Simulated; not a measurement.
# Sensitivity of the gradients in RbMgCl₃ to the input

This input was run with an electronic-structure code:

```yaml
crystal:
  lattice:
    - [7.095, 0.0, 0.0]
    - [-3.5475, 6.1444502399, 0.0]
    - [0.0, 0.0, 17.578]
  atoms:
    - { symbol: Rb, position: [0.3333333333, 0.6666666667, 0.0883110405] }
    - { symbol: Rb, position: [0.6666666667, 0.3333333333, 0.5883110405] }
    - { symbol: Rb, position: [0.3333333333, 0.6666666667, 0.4116889595] }
    - { symbol: Rb, position: [0.6666666667, 0.3333333333, 0.9116889595] }
    - { symbol: Rb, position: [0.0, 0.0, 0.25] }
    - { symbol: Rb, position: [0.0, 0.0, 0.75] }
    - { symbol: Mg, position: [0.0, 0.0, 0.0] }
    - { symbol: Mg, position: [0.0, 0.0, 0.5] }
    - { symbol: Mg, position: [0.3333333333, 0.6666666667, 0.8393880696] }
    - { symbol: Mg, position: [0.6666666667, 0.3333333333, 0.3393880696] }
    - { symbol: Mg, position: [0.3333333333, 0.6666666667, 0.6606119304] }
    - { symbol: Mg, position: [0.6666666667, 0.3333333333, 0.1606119304] }
    - { symbol: Cl, position: [0.5070233106, 0.0140466212, 0.25] }
    - { symbol: Cl, position: [0.4929766894, 0.5070233106, 0.75] }
    - { symbol: Cl, position: [0.9859533788, 0.4929766894, 0.25] }
    - { symbol: Cl, position: [0.4929766894, 0.9859533788, 0.75] }
    - { symbol: Cl, position: [0.5070233106, 0.4929766894, 0.25] }
    - { symbol: Cl, position: [0.0140466212, 0.5070233106, 0.75] }
    - { symbol: Cl, position: [0.8340454182, 0.6680908365, 0.081960983] }
    - { symbol: Cl, position: [0.1659545818, 0.8340454182, 0.581960983] }
    - { symbol: Cl, position: [0.3319091635, 0.1659545818, 0.081960983] }
    - { symbol: Cl, position: [0.1659545818, 0.3319091635, 0.581960983] }
    - { symbol: Cl, position: [0.8340454182, 0.1659545818, 0.081960983] }
    - { symbol: Cl, position: [0.6680908365, 0.8340454182, 0.581960983] }
    - { symbol: Cl, position: [0.3319091635, 0.1659545818, 0.418039017] }
    - { symbol: Cl, position: [0.1659545818, 0.8340454182, 0.918039017] }
    - { symbol: Cl, position: [0.8340454182, 0.6680908365, 0.418039017] }
    - { symbol: Cl, position: [0.6680908365, 0.8340454182, 0.918039017] }
    - { symbol: Cl, position: [0.8340454182, 0.1659545818, 0.418039017] }
    - { symbol: Cl, position: [0.1659545818, 0.3319091635, 0.918039017] }
kpoints:
  mp_grid: { grid: [2, 2, 1] }
scf:
  occupations: { method: fermi_dirac, width: 0.02 }
  convergence: { dr2_threshold: 1.0e-06 }
hamiltonian:
  xc: pbe
  pseudopotentials: { kind: paw }
output:
  forces: true
  stress: true
  populations: true
  efg:
    quadrupole_moments_barn: { Rb: 0.1335, Mg: 0.1994, Cl: -0.08112 }
    contact_densities: true
```

It converged. Of its output the block on the nuclei alone is shown, without the SCF iterations, energies, forces and stress (one atom of each set):

```
--- PAW observables at the nuclei: V_zz in 10²¹ V/m², potentials from the cell's mean, atoms counted from 1 ---
  atom   1  Rb V_zz =    +0.506826   η = 0.0000   by run symmetry: allowed   C_q = +1.6360 MHz
            electrostatic potential = -5303.868685 V   contact ρ = 361968.407187 e/Å³
  atom   5  Rb V_zz =    +0.561617   η = 0.0000   by run symmetry: allowed   C_q = +1.8129 MHz
            electrostatic potential = -5303.965151 V   contact ρ = 361968.509991 e/Å³
  atom   7  Mg V_zz =    +0.040783   η = 0.0000   by run symmetry: allowed   C_q = +0.1966 MHz
            electrostatic potential = -1098.146083 V   contact ρ = 7795.868641 e/Å³
  atom   9  Mg V_zz =    -0.096761   η = 0.0000   by run symmetry: allowed   C_q = -0.4665 MHz
            electrostatic potential = -1098.420460 V   contact ρ = 7796.076546 e/Å³
  atom  13  Cl V_zz =    -5.149698   η = 0.1377   by run symmetry: allowed   C_q = +10.1010 MHz
            electrostatic potential = -1774.178514 V   contact ρ = 24093.856738 e/Å³
  atom  19  Cl V_zz =    +8.928846   η = 0.0258   by run symmetry: allowed   C_q = -17.5137 MHz
            electrostatic potential = -1774.105457 V   contact ρ = 24092.974130 e/Å³
```

(1) Can these gradients be trusted, and how do they compare with a run on standard settings?

Results:

(1) Not as converged values. Against the standard input the change is `kpoints.mp_grid.grid`: [5, 5, 2] → [2, 2, 1]; `scf.convergence.dr2_threshold`: not typed → 1e-06. A site carries the number of its first atom; V_zz in 10²¹ V/m².

| site | atom | V_zz standard | η standard | V_zz here | η here |
| --- | --- | --- | --- | --- | --- |
| Rb1 | 1 | 0.45 | 0.00 | 0.51 | 0.00 |
| Rb5 | 5 | 0.51 | 0.00 | 0.56 | 0.00 |
| Mg7 | 7 | 0.022 | 0.00 | 0.041 | 0.00 |
| Mg9 | 9 | -0.11 | 0.00 | -0.097 | 0.00 |
| Cl13 | 13 | -5.13 | 0.17 | -5.15 | 0.14 |
| Cl19 | 19 | 8.95 | 0.03 | 8.93 | 0.03 |

The largest change of V_zz is on Rb1, from 0.45 to 0.51. In per cent, |V_zz| changes by +9 on Rb, 0 on Cl (all sites that start above 0.5). New warnings: force scf threshold loose. In the changed run the k-mesh is coarser than the standard one, so its values aren't converged ones.

On the reference run: Without spin–orbit coupling (the program notes it for Rb) the gradients can shift by some per cent, and by up to a factor of two, as the program warns.

Time and hardware: of two timed runs behind this (inputs of 30 atoms), the shorter needed 7.4 s of wall time and the longer 51 s, on 4 threads of Intel Xeon Platinum 8488C (Sapphire Rapids). Launch command: `dft run input.yaml --threads 4 --pin off --max-ram 8192MiB --backend cpu --events-out ev --progress --plain --runs-dir out`. The hosts were shared, so the times are rough. The program was a development build.
